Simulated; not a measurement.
A 2-atom cell of AlP started from a crystallographic database at its r2SCAN geometry, in a plane-wave code. The base run uses r2SCAN on a modest mesh; each further run changes one setting, sensibly or not. Doubtful ones may also carry a cap on iterations. All numbers are computed, and spin polarisation is off unless an edit sets a moment.

Base input:
```yaml
crystal:
  lattice:
    - [0.0, 2.7392607946, 2.7392607946]
    - [2.7392607946, 0.0, 2.7392607946]
    - [2.7392607946, 2.7392607946, 0.0]
  atoms:
    - { symbol: Al, position: [0.0, 0.0, 0.0] }
    - { symbol: P, position: [0.25, 0.25, 0.25] }
kpoints:
  mp_grid: { grid: [6, 6, 6] }
hamiltonian:
  xc: r2scan
scf:
  occupations: { method: fixed }
  n_extra_bands: 4
output:
  forces: true
  stress: true
  eigenvalues: true
```

Base results:
```
Basis set: ecut = 500 eV, 1037 PW (Γ)
Symmetry: 24 space group operations
Space group: F-43m (ITA 216)
k-points: 16 of 216 (time reversal used)
SCF converged after 6 iterations
Free energy (F): -1301.059881 eV
Fermi energy:    4.791151 eV
--- Stress (GPa, compression-positive) ---
        0.036766       0.000000       0.000000
        0.000000       0.036766       0.000000
        0.000000       0.000000       0.036766
  P = ⅓ Tr σ = 0.0368 GPa (0.368 kbar)
--- Band table (eV; the first three rows and the last of 16) ---
  k-point 0: bands = [-7.1439, 4.7912, 4.7912, 4.7912, 8.6990, 9.7362, 9.7362, 9.7362]
  k-point 1: bands = [-6.8313, 2.9199, 4.5430, 4.5430, 8.9084, 10.1873, 10.1874, 10.9822]
  k-point 2: bands = [-6.0208, 0.3828, 4.1584, 4.1584, 8.3140, 10.2353, 10.2353, 13.3588]
  k-point 15: bands = [-4.7085, -0.3302, 1.8189, 2.0837, 8.4728, 9.5120, 13.0168, 13.3341]
```
The gap over this mesh is 1.924 eV.

Command: `dft run input.yaml --threads 4 --pin off --max-ram 3686MiB --backend cpu --events-out ev --progress --plain --runs-dir out`. Wall time 0.82 s on 4 threads of Arm Neoverse V1, with other jobs on the host; peak host memory 0.39 GiB.

Problem. Predict the outcome of this edit.
```yaml
kpoints:
  mp_grid: { grid: [1, 1, 8] }
```

Solution. The free energy moves by +3251 meV an atom, the mean stress by +16.69 GPa and the gap on the mesh by +1.169 eV (to 3.094). The mesh breaks the crystal's symmetry, so the stress, and any force that symmetry no longer fixes, lose it too. The gap changes mostly because other points are sampled; a mesh that misses a band edge overestimates it. The mesh is too coarse.
```
Warning: crystal.symmetry: narrowed to the stabiliser of the k-point mesh — unitary ops 24 → 6 […]
Symmetry: 6 space group operations
k-points: 5 of 8 (time reversal used)
SCF converged after 7 iterations
Free energy (F): -1294.558356 eV
Fermi energy:    5.461101 eV
--- Forces (eV/Å), atoms counted from 1 ---
  atom   1  Al      0.30238      0.30238    -0.30238
  atom   2  P     -0.30234    -0.30234      0.30234
--- Stress (GPa, compression-positive) ---
       16.723269      -5.228245       5.228245
       -5.228245      16.723269       5.228245
        5.228245       5.228245      16.723269
  P = ⅓ Tr σ = 16.7233 GPa (167.233 kbar)
--- Band table (eV; the first three rows and the last of 5) ---
  k-point 0: bands = [-6.5193, 5.3961, 5.3961, 5.4611, 9.2195, 10.0296, 10.0296, 10.0900]
  k-point 1: bands = [-6.3325, 4.1517, 5.2267, 5.2267, 9.5482, 10.3629, 10.3629, 10.7796]
  k-point 2: bands = [-5.8024, 2.0503, 4.8953, 4.8953, 9.0742, 10.7336, 10.7336, 12.8012]
  k-point 4: bands = [-4.6426, -0.5358, 4.5390, 4.5390, 8.5547, 10.3602, 10.3602, 13.8743]
```

Problem. What happens with this change?
```yaml
scf:
  max_iter: 71
magnetization:
  spin_polarized: true
  initial_magnetization: 0.5
```

Solution. The program doesn't start.
```
Error: inconsistent input (scf.occupations.method, magnetization): a σ = 0 step fill (method: fixed, or a smearing width below the step floor) with no hard lock on the total moment puts the same N_el/2 bands in each spin channel, which gives a total moment of zero, but the starting moments sum to +0.5000 μB […]
```

Problem. The input is altered as follows. How does the run end?
```yaml
scf:
  mixing: { ndim: 2 }
  max_iter: 82
```

Solution. It converges in 6 iterations, as the base does. This key steers the way to the solution, not the solution: the results stay as they were.

Problem. These lines are set or replaced. What follows?
```yaml
scf:
  mixing: { beta: 0.05 }
  max_iter: 72
```

Solution. It converges in 9 iterations against the base's 6. The result is the base's, as it should be for a key that only affects how the solution is found.

Problem. These lines are set or replaced. What follows?
```yaml
hamiltonian:
  dispersion: d4
```

Solution. The free energy moves by -117 meV an atom, the mean stress by -0.83 GPa and the gap on the mesh by 0.000 eV (to 1.924). A pairwise correction adds to energy, forces and stress and leaves the bands alone.
```
SCF converged after 6 iterations
Free energy (F): -1301.293810 eV
Fermi energy:    4.791151 eV
--- Stress (GPa, compression-positive) ---
       -0.789739       0.000000       0.000000
        0.000000      -0.789739       0.000000
        0.000000       0.000000      -0.789739
  P = ⅓ Tr σ = -0.7897 GPa (-7.897 kbar)
```
